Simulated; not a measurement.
Crystal: EuO.

```
Eu O
1.0
     0.00000    2.57195    2.57195
     2.57195    0.00000    2.57195
     2.57195    2.57195    0.00000
Eu O
1 1
Direct
  0.00000 0.00000 0.00000
  0.50000 0.50000 0.50000
```

```yaml
Program: an electronic-structure code
Task: relaxation of cell and atoms
Functional: RPBE
Dispersion: D3(BJ)
Potentials_or_basis: built-in PAW
Cutoff: "420 eV (not typed: the program's choice for these potentials)"
k_mesh: 9 × 9 × 9
Occupations: fermi-dirac, width 0.05 eV
Spin: collinear spin, ferromagnetic start
Starting_moments: "[7.0, 0.0] μB"
```

At the start: volume 17.01 Å³/atom.

Task: How do energy, volume and symmetry change on relaxing?

Result: It ends after 8 steps and the volume is 13.50 Å³/atom (-20.7 %); space group Fm-3m (No. 225, to 0.05 Å); moment 6.82 μB per cell.

The path:
```
step  energy change (eV)  largest force (eV/Å)  volume (Å³)
   1              0.0000                0.0000        34.03
   2             -0.5437                0.0000        29.29
   3             -0.6131                0.0000        26.06
   4             -0.6306                0.0000        27.25
   5             -0.6317                0.0000        27.07
   6             -0.6248                0.0000        27.07
   7             -0.6251                0.0000        27.00
   8             -0.6250                0.0000        27.00
```

Final structure:
```cif
data_structure
_symmetry_space_group_name_H-M 'P 1'
_symmetry_Int_Tables_number 1
_cell_length_a 3.3673
_cell_length_b 3.3673
_cell_length_c 3.3673
_cell_angle_alpha 60.000
_cell_angle_beta 60.000
_cell_angle_gamma 60.000
_cell_volume 27.00
loop_
_atom_site_label
_atom_site_type_symbol
_atom_site_fract_x
_atom_site_fract_y
_atom_site_fract_z
_atom_site_occupancy
Eu1 Eu 0.00000 0.00000 0.00000 1
O1 O 0.50000 0.50000 0.50000 1
```

Caveat: the electronic state changed during the relaxation; the volume moved by over 15 %; the plane-wave basis is chosen anew once the cell has moved, so the energies of steps on either side of that aren't comparable; the pressure holds a Pulay correction of +0.4 GPa for the finite cutoff; the volume moved by -21 % from the deposited cell, more than functionals usually miss; a cell with one magnetic atom can't hold antiferromagnetic order, which such compounds often take; without U or exact exchange the f levels are misplaced, which can close gaps and shift moments and volumes; the PAW data sets come from PBE, with cores solved anew for the run's functional, which leaves a small shift of forces and pressure.

The RPBE+D3(BJ) cell relaxation behind this (2 atoms in its input) needed 13 s of wall time on 2 threads of Arm Neoverse V1, with a peak memory of 0.33 GiB. Launch command: `dft run input.yaml --threads 2 --pin off --max-ram 5632MiB --backend cpu --events-out ev --progress --plain --runs-dir out`. The host was shared, so the time is rough. The program was a development build.
